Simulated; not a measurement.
Structure: Li2O2 (P6_3/mmc) from a database structure, at its r2SCAN minimum. It is hexagonal, P6_3/mmc (No. 194); a = 3.112 Å, c = 7.595 Å in the conventional setting, 7.96 Å³ an atom. Li has 6 O at 2.12 Å; Li has 6 O at 1.95 Å; O has 1 O at 1.53 Å and 6 Li at 1.95–2.12 Å.

3 runs of a PAW code on this cell differ in the functional (and in the settings that go with it). Levels are in eV from each run's valence top; v1 is the last filled band, c1 the first empty one.

Run A, mean stress -3.5 GPa (compression positive):
```
point     v2     v1    c1    c2
    Γ  -0.01  -0.01  5.61  8.46
    M  -1.07  -0.17  6.61  7.91
    K  -1.76  -1.12  7.34  7.34
```

Run B, mean stress -2.5 GPa (compression positive):
```
point     v2     v1    c1    c2
    Γ  -0.01  -0.01  6.08  8.96
    M  -1.08  -0.17  7.09  8.42
    K  -1.78  -1.14  7.84  7.84
```

Run C, mean stress -1.1 GPa (compression positive):
```
point     v2     v1    c1    c2
    Γ  -0.01  -0.01  4.44  7.16
    M  -1.05  -0.17  5.40  6.65
    K  -1.73  -1.11  6.11  6.11
```

Question: Match the runs to HSE06, DDH-PBE0, r2SCAN0.

Answer: A is r2SCAN0, B is DDH-PBE0, C is HSE06. In order of the gap: HSE06 4.44, r2SCAN0 5.61, DDH-PBE0 6.08 eV.

Spin-unpolarised throughout; all numbers are computed.

The stress of a hybrid is loosely converged in these runs.

The meshes of the hybrids are coarse, so their gaps aren't converged to the digits shown.

Cost: 7 timed runs behind this (inputs of 8 atoms) took 1.8 to 42 s of wall time each (median 23 s), on 4 threads of Intel Xeon Platinum 8488C (Sapphire Rapids). Among them: PBE band structure, 1.8 s; PBE relaxation, 11 s; r2SCAN relaxation, 16 s; HSE06 single point, 23 s; r2SCAN0 single point, 42 s. The times give a sense of scale, and aren't a controlled comparison. The hosts were shared, so the times are rough. The program was a development build.
